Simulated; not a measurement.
# Si2W: the effect of functional

The system is Si2W.

```
W Si
1.0
    -1.57410    1.57410    3.83503
     1.57410   -1.57410    3.83503
     1.57410    1.57410   -3.83503
W Si
1 2
Cartesian
  0.0000 0.0000 0.0000
  0.0000 0.0000 5.1029
  0.0000 0.0000 2.5672
```

The cell isn't the ideal one: volume scaled by 0.94.

Alike in all runs:

* Program: an electronic-structure code
* Task: single point
* Potentials or basis: all-electron LAPW, scalar-relativistic
* Cutoff: 231 eV (chosen from the basis error)
* Basis error allowed: 0.002 eV/atom
* k mesh: 12 × 12 × 12
* Occupations: fermi-dirac, width 0.05 eV
* Spin: no spin polarisation

```csv
functional,pressure (GPa),largest force (eV/Å)
LDA,?,?
PBEsol,14.0,0.19
r2SCAN,15.1,0.17
```

Problem. What does the run with functional LDA give?

Solution. Pressure 9.5 GPa; largest force 0.12 eV/Å.

Timing: 3 timed runs behind this (inputs of 3 atoms) took 7.3 to 8.3 s of wall time each, on 2 threads of AMD EPYC 9R45 (Zen 5). The hosts were shared with other jobs. The program was a development build.
